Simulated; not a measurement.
**LaP: a single-point run**

Aim: a sound single-point run of LaP. The structure is shown as the input types it.

Computed with an electronic-structure code (density functional or hybrid calculation with the settings of its input, plane waves (as first typed), unless a step's input says otherwise).

3 further runs of the same task are left out: 3 that didn't finish.

### 1 The structure to begin with

The structure is cubic, space group Fm-3m (No. 225). The conventional cell has a = 6.075 Å, b = 6.075 Å, c = 6.075 Å, α = 90.00°, β = 90.00°, γ = 90.00°. Around La (site symmetry m-3m) lie 6 P at 3.04 Å. P (site symmetry m-3m) has 6 La at 3.04 Å as nearest neighbours.

Structure file:

```cif
data_structure
_symmetry_space_group_name_H-M 'P 1'
_symmetry_Int_Tables_number 1
_cell_length_a 4.2956
_cell_length_b 4.2956
_cell_length_c 4.2956
_cell_angle_alpha 60.000
_cell_angle_beta 60.000
_cell_angle_gamma 60.000
_cell_volume 56.05
loop_
_atom_site_label
_atom_site_type_symbol
_atom_site_fract_x
_atom_site_fract_y
_atom_site_fract_z
_atom_site_occupancy
La1 La 0.00000 0.00000 0.00000 1
P1 P 0.50000 0.50000 0.50000 1
```

### 2 The calculation

Contents of input.yaml:

```yaml
crystal:
  lattice:
    - [0.0, 3.0374386999, 3.0374386999]
    - [3.0374386999, 0.0, 3.0374386999]
    - [3.0374386999, 3.0374386999, 0.0]
  atoms:
    - { symbol: La, position: [0.0, 0.0, 0.0] }
    - { symbol: P, position: [0.5, 0.5, 0.5] }
kpoints:
  mp_grid: { grid: [6, 6, 6] }
hamiltonian:
  xc: pbe
scf:
  occupations: { method: fermi_dirac, width: 0.02 }
  n_extra_bands: 4
  max_iter: 97
output:
  forces: true
  stress: true
  eigenvalues: true
basis:
  ecutwfc: 40
```

Command:

```console
dft run input.yaml --threads 4 --pin off --max-ram 3686MiB --backend cpu --events-out ev --progress --plain --runs-dir out
```

What happens when this is run?

The run converged and reported no error, with warnings (cutoff below recommended). It gives a pressure of -18 GPa, which is large.

The suspect setting: basis.ecutwfc is 40. The cutoff lies far under what these potentials need. The potentials' recommended cutoff is 420 eV.

Run again and compare: delete basis.ecutwfc (the default then holds).

Of two timed runs behind this (inputs of 2 atoms), the shorter needed 1.7 s of wall time and the longer 2.7 s, on 4 threads (processor not recorded). Of these: PBE single point, 2.7 s. The program was a development build.
